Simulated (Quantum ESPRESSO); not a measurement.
# TiTeSe (P3m1) in Quantum ESPRESSO: reference runs

How does TiTeSe come out in PBEsol? The cell is run as given and disturbed.

Everything below comes from runs of Quantum ESPRESSO 7.5. Logs are shortened: lines on timing, memory, paths and dates and some standing lists are left out, and cuts for length are marked.

## Step 1: Starting point

Symmetry: P3m1, No. 156, trigonal system. The conventional cell has a = 3.685 Å, b = 3.685 Å, c = 6.635 Å, α = 90.00°, β = 90.00°, γ = 120.00°. Te (site symmetry 3m) has 3 Ti at 2.79 Å as nearest neighbours. Around Se (site symmetry 3m) lie 3 Ti at 2.54 Å. Around Ti (site symmetry 3m) lie 3 Se at 2.54 Å and 3 Te at 2.79 Å.

The cell comes from a database or a generator and needn't be the stable form of this composition.

## Step 2: Single point, PBEsol

pw.in reads:

```
&CONTROL
  calculation = 'scf'
  prefix = 'pwscf'
  outdir = './tmp'
  pseudo_dir = './pseudo'
  tprnfor = .true.
  tstress = .true.
  disk_io = 'low'
/
&SYSTEM
  ibrav = 0
  celldm(1) = 8
  nat = 3
  ntyp = 3
  ecutwfc = 45
  ecutrho = 360
  nbnd = 19
  occupations = 'smearing'
  smearing = 'fd'
  degauss = 0.00367493
/
&ELECTRONS
  conv_thr = 6d-10
  electron_maxstep = 120
  mixing_beta = 0.5
/
ATOMIC_SPECIES
Te   127.6000 te_pbesol_v1.uspp.F.UPF
Se    78.9710 se_pbesol_v1.uspp.F.UPF
Ti    47.8670 ti_pbesol_v1.4.uspp.F.UPF
CELL_PARAMETERS alat
  0.8704853108923   0.0000000000000   0.0000000000000
 -0.4352426554461   0.7538623928443   0.0000000000000
  0.0000000000000   0.0000000000000   1.5672326935570
ATOMIC_POSITIONS crystal
Te     0.6666666667    0.3333333333    0.2516679400
Se     0.3333333333    0.6666666667    0.7696176800
Ti     0.0000000000    0.0000000000    0.9787153900
K_POINTS automatic
8 8 4 0 0 0
```

pp_density.in reads:

```
&INPUTPP
  prefix = 'pwscf'
  outdir = './tmp'
  filplot = 'density.dat'
  plot_num = 0
/
&PLOT
  nfile = 1
  filepp(1) = 'density.dat'
  iflag = 3
  output_format = 6
  fileout = 'density.cube'
/
```

pp_potential.in reads:

```
&INPUTPP
  prefix = 'pwscf'
  outdir = './tmp'
  filplot = 'potential.dat'
  plot_num = 11
/
&PLOT
  nfile = 1
  filepp(1) = 'potential.dat'
  iflag = 3
  output_format = 6
  fileout = 'potential.cube'
/
```

Potentials or basis: GBRV 1.5 PBEsol.

Run with:

```console
OMP_NUM_THREADS=1 mpirun -n 2 pw.x -nk 2 -in pw.in > pw.out
OMP_NUM_THREADS=1 mpirun -n 1 pp.x -in pp_density.in > pp_density.out
OMP_NUM_THREADS=1 mpirun -n 1 pp.x -in pp_potential.in > pp_potential.out
```

pw.out:

```text
This program is part of the open-source Quantum ESPRESSO suite
     for quantum simulation of materials; please cite
         "P. Giannozzi et al., J. Phys.:Condens. Matter 21 395502 (2009);
         "P. Giannozzi et al., J. Phys.:Condens. Matter 29 465901 (2017);
         "P. Giannozzi et al., J. Chem. Phys. 152 154105 (2020);
     in publications or presentations arising from this work. More details at

     Message from routine setup:
     using ibrav=0 with symmetry is DISCOURAGED, use correct ibrav instead

     K-points division:     npool     =       2
     Subspace diagonalization in iterative solution of the eigenvalue problem:
     a serial algorithm will be used

     G-vector sticks info
     --------------------
     sticks:   dense  smooth     PW     G-vecs:    dense   smooth      PW
     Sum        1201     595    187                60735    21467    3503

     Using Slab Decomposition

     bravais-lattice index     =            0
     lattice parameter (alat)  =       8.0000  a.u.
     unit-cell volume          =     526.5710 (a.u.)^3
     number of atoms/cell      =            3
     number of atomic types    =            3
     number of electrons       =        24.00
     number of Kohn-Sham states=           19
     kinetic-energy cutoff     =      45.0000  Ry
     charge density cutoff     =     360.0000  Ry
     scf convergence threshold =      6.0E-10
     mixing beta               =       0.5000
     number of iterations used =            8  plain     mixing
     Exchange-correlation= SLA  PW   PSX  PSC
                           (   1   4  10   8   0   0   0)

     celldm(1)=   8.000000  celldm(2)=   0.000000  celldm(3)=   0.000000
     celldm(4)=   0.000000  celldm(5)=   0.000000  celldm(6)=   0.000000

     crystal axes: (cart. coord. in units of alat)
               a(1) = (   0.870485   0.000000   0.000000 )
               a(2) = (  -0.435243   0.753862   0.000000 )
               a(3) = (   0.000000   0.000000   1.567233 )

     reciprocal axes: (cart. coord. in units 2 pi/alat)
               b(1) = (  1.148784  0.663251 -0.000000 )
               b(2) = (  0.000000  1.326502  0.000000 )
               b(3) = (  0.000000 -0.000000  0.638067 )

     PseudoPot. # 1 for Te read from file:
     te_pbesol_v1.uspp.F.UPF
     Pseudo is Ultrasoft + core correction, Zval =  6.0
     Generated by new atomic code, or converted to UPF format
     Using radial grid of  891 points,  5 beta functions with:
                l(1) =   0
                l(2) =   0
                l(3) =   1
                l(4) =   1
                l(5) =   2
     Q(r) pseudized with  6 coefficients,  rinner =    1.800   1.800   1.800
                                                       1.800   1.800

     PseudoPot. # 2 for Se read from file:
     se_pbesol_v1.uspp.F.UPF
     Pseudo is Ultrasoft + core correction, Zval =  6.0
     Generated by new atomic code, or converted to UPF format
     Using radial grid of  877 points,  6 beta functions with:
                l(1) =   0
                l(2) =   0
                l(3) =   1
                l(4) =   1
                l(5) =   2
                l(6) =   2
     Q(r) pseudized with  8 coefficients,  rinner =    1.300   1.300   1.300
                                                       1.300   1.300

     PseudoPot. # 3 for Ti read from file:
     ti_pbesol_v1.4.uspp.F.UPF
     Pseudo is Ultrasoft + core correction, Zval = 12.0
     Generated by new atomic code, or converted to UPF format
     Using radial grid of  851 points,  6 beta functions with:
                l(1) =   0
                l(2) =   0
                l(3) =   1
                l(4) =   1
                l(5) =   2
                l(6) =   2
     Q(r) pseudized with  6 coefficients,  rinner =    1.000   1.000   1.000
                                                       1.000   1.000

     atomic species   valence    mass     pseudopotential
     Te                6.00   127.60000     Te( 1.00)
     Se                6.00    78.97100     Se( 1.00)
     Ti               12.00    47.86700     Ti( 1.00)

      6 Sym. Ops. (no inversion) found

   Cartesian axes

     site n.     atom                  positions (alat units)
         1        Te     tau(   1) = (   0.4352427   0.2512875   0.3944222  )
         2        Se     tau(   2) = (  -0.0000000   0.5025749   1.2061700  )
         3        Ti     tau(   3) = (   0.0000000   0.0000000   1.5338748  )

     number of k points=    35  Fermi-Dirac smearing, width (Ry)=  0.0037
                       cart. coord. in units 2pi/alat
        k(    1) = (   0.0000000   0.0000000   0.0000000), wk =   0.0078125
        k(    2) = (   0.0000000   0.0000000   0.1595168), wk =   0.0156250
        k(    3) = (   0.0000000   0.0000000  -0.3190337), wk =   0.0078125
        k(    4) = (   0.0000000   0.1658128   0.0000000), wk =   0.0468750
        k(    5) = (   0.0000000   0.1658128   0.1595168), wk =   0.0468750
        k(    6) = (   0.0000000   0.1658128  -0.3190337), wk =   0.0468750
[... 27 lines left out ...]
        k(   34) = (  -0.1435981  -0.4145319   0.1595168), wk =   0.0937500
        k(   35) = (  -0.1435981  -0.5803446   0.1595168), wk =   0.0937500

     Dense  grid:    60735 G-vectors     FFT dimensions: (  45,  45,  75)

     Smooth grid:    21467 G-vectors     FFT dimensions: (  30,  30,  54)

     Check: negative core charge=   -0.000003

     Initial potential from superposition of free atoms

     starting charge      22.9997, renormalised to      24.0000

     negative rho (up, down):  9.898E-04 0.000E+00
     Starting wfcs are   18 randomized atomic wfcs +    1 random wfcs

     Self-consistent Calculation

     iteration #  1     ecut=    45.00 Ry     beta= 0.50
     Davidson diagonalization with overlap
     ethr =  1.00E-02,  avg # of iterations =  4.5

     negative rho (up, down):  7.146E-04 0.000E+00

     total energy              =    -188.87190531 Ry
     estimated scf accuracy    <       0.46362729 Ry

     iteration #  2     ecut=    45.00 Ry     beta= 0.50
     Davidson diagonalization with overlap
     ethr =  1.93E-03,  avg # of iterations =  2.4

     negative rho (up, down):  8.267E-04 0.000E+00

     total energy              =    -188.88064341 Ry
     estimated scf accuracy    <       1.86007719 Ry
[... 73 lines left out ...]
     iteration # 11     ecut=    45.00 Ry     beta= 0.50
     Davidson diagonalization with overlap
     ethr =  8.48E-11,  avg # of iterations =  1.2

     negative rho (up, down):  6.688E-04 0.000E+00

     total energy              =    -189.08684029 Ry
     estimated scf accuracy    <          1.3E-09 Ry

     iteration # 12     ecut=    45.00 Ry     beta= 0.50
     Davidson diagonalization with overlap
     ethr =  5.48E-12,  avg # of iterations =  4.1

     negative rho (up, down):  6.688E-04 0.000E+00

     End of self-consistent calculation

          k = 0.0000 0.0000 0.0000 (  2697 PWs)   bands (ev):

   -50.4149 -26.7583 -26.7583 -26.7311  -6.4894  -4.5591   1.9665   4.6175
     4.6175   6.4827   7.3129   7.3129   7.7960   7.8712   7.8712  10.3017
    10.3017  11.4561  13.0048

          k = 0.0000 0.0000 0.1595 (  2703 PWs)   bands (ev):

   -50.4149 -26.7583 -26.7583 -26.7311  -6.4482  -4.6559   2.3919   4.6261
     4.6261   5.5713   7.3092   7.3092   7.8156   7.8156   7.9848  10.3962
    10.3962  11.9131  13.4986

          k = 0.0000 0.0000-0.3190 (  2678 PWs)   bands (ev):

   -50.4149 -26.7583 -26.7583 -26.7311  -6.4033  -4.7540   3.0776   4.5637
     4.6349   4.6349   7.3056   7.3056   7.7625   7.7625   8.0639  10.4903
    10.4903  12.2680  14.1078
[... 43 lines left out ...]
          k = 0.0000 0.4974 0.1595 (  2687 PWs)   bands (ev):

   -50.4111 -26.8085 -26.7698 -26.7205  -5.7194  -3.6882   2.4581   3.0586
     4.2018   4.5980   5.0357   6.1084   7.1014   8.1708   8.2604  10.1158
    10.2331  11.7647  12.9869

          k = 0.0000 0.4974-0.3190 (  2694 PWs)   bands (ev):

   -50.4111 -26.8085 -26.7698 -26.7205  -5.7148  -3.6919   2.3626   2.8926
     4.3828   4.5617   5.4394   6.1977   6.9826   8.1934   8.3715   9.7938
     9.9177  11.9261  12.3737

          k = 0.0000-0.6633 0.0000 (  2668 PWs)   bands (ev):

   -50.4105 -26.8170 -26.7717 -26.7187  -5.5877  -3.4252   1.9327   3.0608
     4.1896   4.5630   4.7377   6.0291   7.0561   8.1012   8.3886   9.6986
    10.2602  12.3279  12.7233

          k = 0.0000-0.6633 0.1595 (  2678 PWs)   bands (ev):

   -50.4105 -26.8170 -26.7717 -26.7187  -5.5867  -3.4194   1.8988   2.8150
     4.2902   4.5321   5.1334   6.1071   6.9973   8.1023   8.3752   9.9639
    10.0882  11.5567  12.4551

          k = 0.0000-0.6633-0.3190 (  2696 PWs)   bands (ev):

   -50.4105 -26.8170 -26.7717 -26.7187  -5.5858  -3.4136   1.8756   2.6102
     4.4036   4.5034   5.5115   6.1855   6.8926   8.1037   8.3602   9.9251
    10.3033  11.2937  11.9620

          k = 0.1436 0.2487 0.0000 (  2697 PWs)   bands (ev):

   -50.4131 -26.7808 -26.7646 -26.7261  -6.1519  -4.2140   2.5548   3.7100
     4.5816   5.1114   6.0597   6.4588   7.4758   8.0777   8.4106   9.6131
     9.9202  13.1910  14.5742

          k = 0.1436 0.2487 0.1595 (  2700 PWs)   bands (ev):

   -50.4131 -26.7808 -26.7646 -26.7261  -6.1247  -4.2770   2.8324   3.6920
     4.5576   5.0997   5.9334   6.1919   7.5378   8.0805   8.5271   9.6325
     9.6763  13.5198  14.3933

          k = 0.1436 0.2487-0.3190 (  2698 PWs)   bands (ev):
[... 65 lines left out ...]
          k = 0.2872 0.6633 0.1595 (  2663 PWs)   bands (ev):

   -50.4100 -26.8064 -26.7898 -26.7174  -5.5033  -3.2413   2.5070   2.9762
     3.4881   4.2696   4.7161   4.9965   7.7632   8.1010   8.2423   9.2498
     9.9822  12.3157  13.7051

          k = 0.2872 0.6633-0.3190 (  2672 PWs)   bands (ev):

   -50.4100 -26.8064 -26.7898 -26.7174  -5.5022  -3.2389   2.5045   2.8512
     3.5296   4.0944   4.9483   5.1301   7.6764   8.0780   8.1274   9.4315
    10.3669  12.4998  13.0961

          k = 0.0000-0.1658 0.1595 (  2696 PWs)   bands (ev):

   -50.4142 -26.7670 -26.7603 -26.7293  -6.3314  -4.5251   2.5539   4.1536
     4.6365   5.8336   6.2617   6.8591   7.4925   8.2190   8.4240   9.6935
    10.0895  12.7334  14.0819

          k = 0.0000-0.3316 0.1595 (  2689 PWs)   bands (ev):

   -50.4127 -26.7878 -26.7650 -26.7249  -6.0382  -4.1547   2.8251   3.5862
     4.3611   4.6344   6.1387   6.3959   7.2030   8.3317   8.4738   9.2650
     9.9299  12.7817  13.4224

          k = 0.0000-0.4974 0.1595 (  2687 PWs)   bands (ev):

   -50.4111 -26.8085 -26.7698 -26.7205  -5.7255  -3.6685   2.3464   3.0677
     3.9258   4.5681   5.7156   6.1816   6.9844   8.1681   8.4838   9.5109
    10.0175  11.9632  12.4554

          k =-0.1436-0.4145 0.1595 (  2689 PWs)   bands (ev):

   -50.4116 -26.7993 -26.7715 -26.7218  -5.8202  -3.8348   2.7771   3.3914
     3.9062   4.4369   5.5528   5.9002   7.3428   8.1774   8.4959   9.1936
     9.9255  12.8711  13.8117

          k =-0.1436-0.5803 0.1595 (  2671 PWs)   bands (ev):

   -50.4105 -26.8123 -26.7764 -26.7187  -5.5929  -3.4254   2.1644   2.9131
     4.1335   4.3472   5.2869   5.3982   7.3683   8.1726   8.3689   9.3832
     9.9822  12.1702  13.3974

     the Fermi energy is     6.9585 ev

!    total energy              =    -189.08684029 Ry
     estimated scf accuracy    <          6.0E-12 Ry
     smearing contrib. (-TS)   =      -0.00069413 Ry
     internal energy E=F+TS    =    -189.08614616 Ry

     The total energy is F=E-TS. E is the sum of the following terms:
     one-electron contribution =     -93.47959352 Ry
     hartree contribution      =      53.91831822 Ry
     xc contribution           =     -61.62213724 Ry
     ewald contribution        =     -87.90273362 Ry

     convergence has been achieved in  12 iterations

     negative rho (up, down):  6.688E-04 0.000E+00

     Forces acting on atoms (cartesian axes, Ry/au):

     atom    1 type  1   force =     0.00000000    0.00000000    0.00006664
     atom    2 type  2   force =     0.00000000   -0.00000000    0.00346752
     atom    3 type  3   force =     0.00000000    0.00000000   -0.00353415

     Total force =     0.004952     Total SCF correction =     0.000005

     Computing stress (Cartesian axis) and pressure

     negative rho (up, down):  6.688E-04 0.000E+00
          total   stress  (Ry/bohr**3)                   (kbar)     P=      -26.16
  -0.00021871   0.00000000   0.00000000          -32.17        0.00        0.00
   0.00000000  -0.00021871   0.00000000            0.00      -32.17        0.00
   0.00000000   0.00000000  -0.00009601            0.00        0.00      -14.12

=------------------------------------------------------------------------------=
   JOB DONE.
=------------------------------------------------------------------------------=
```

It took 35 s on 2 MPI ranks of Arm Neoverse V1, shared host; peak memory 0.36 GiB.

Results:

```
Free energy            : -2572.6575 eV
Pressure               : -2.6 GPa
Largest force          : 0.091 eV/Å
Band gap on the k mesh : none (metal or under the smearing width)
```

Forces in eV/Å, atoms in the order of the input:
```
Te   0.000  0.000  0.002
Se   0.000  0.000  0.089
Ti   0.000  0.000 -0.091
```

Caveat: this functional lacks dispersion, which binds the layers, so the pressure and a relaxed spacing across them are unreliable. Spin-orbit coupling is left out, which matters for the levels of Te.

## Step 3: Single point, PBEsol (atoms moved at random, drawn with an rms of 0.05 Å)

pw.in reads:

```
&CONTROL
  calculation = 'scf'
  prefix = 'pwscf'
  outdir = './tmp'
  pseudo_dir = './pseudo'
  tprnfor = .true.
  tstress = .true.
  disk_io = 'nowf'
/
&SYSTEM
  ibrav = 0
  nat = 3
  ntyp = 3
  ecutwfc = 45
  ecutrho = 360
  nbnd = 19
  occupations = 'smearing'
  smearing = 'fd'
  degauss = 0.00367493
/
&ELECTRONS
  conv_thr = 6d-10
  electron_maxstep = 120
  mixing_beta = 0.5
/
ATOMIC_SPECIES
Te   127.6000 te_pbesol_v1.uspp.F.UPF
Se    78.9710 se_pbesol_v1.uspp.F.UPF
Ti    47.8670 ti_pbesol_v1.4.uspp.F.UPF
CELL_PARAMETERS angstrom
   3.6851279116    0.0000000000    0.0000000000
  -1.8425639558    3.1914143876    0.0000000000
   0.0000000000    0.0000000000    6.6347506049
ATOMIC_POSITIONS crystal
Te     0.6746160000    0.3390680000    0.2481170000
Se     0.3235680000    0.6433960000    0.7625620000
Ti     0.0171590000   -0.0004540000    0.9824150000
K_POINTS automatic
8 8 4 0 0 0
```

Potentials or basis: GBRV 1.5 PBEsol.

Run with:

```console
OMP_NUM_THREADS=1 mpirun -n 2 pw.x -nk 2 -in pw.in > pw.out
```

Wall time 83 s (2 MPI ranks of Arm Neoverse V1, shared host); peak memory 0.42 GiB.

It converged, with:

```yaml
Free_energy: -2572.6133 eV
Pressure: -2.8 GPa
Largest_force: 0.766 eV/Å
Band_gap_on_the_k_mesh: none (metal or under the smearing width)
```

Forces on the atoms (eV/Å):
```
Te   0.063 -0.154  0.294
Se   0.109  0.280  0.442
Ti  -0.172 -0.126 -0.735
```

Stress tensor (GPa, compression positive):
```
-3.85 -0.01 -0.08
-0.01 -3.10 -1.34
-0.08 -1.34 -1.53
```

Levels at points of the mesh, in eV from the Fermi level:
```tsv
k point	band 10	band 11	band 12	band 13	band 14	band 15
(0.00, 0.00, 0.00)	-0.29	0.34	0.37	0.68	0.89	0.96
(0.00, 0.00, -0.50)	-2.02	0.33	0.35	0.79	0.82	1.08
(0.00, -0.50, 0.00)	-2.24	-2.09	-0.97	0.07	1.18	1.49
(0.00, -0.50, -0.50)	-2.20	-1.41	-0.81	-0.13	1.18	1.46
(0.50, -0.50, 0.00)	-2.26	-2.13	-0.98	0.10	1.19	1.50
(-0.50, 0.00, 0.00)	-2.29	-2.17	-0.92	0.14	1.20	1.51
(0.50, -0.50, -0.50)	-2.27	-1.30	-0.81	-0.08	1.19	1.48
(-0.50, 0.00, -0.50)	-2.35	-1.32	-0.74	-0.02	1.21	1.49
```

Spin-orbit coupling is left out, which matters for the levels of Te.
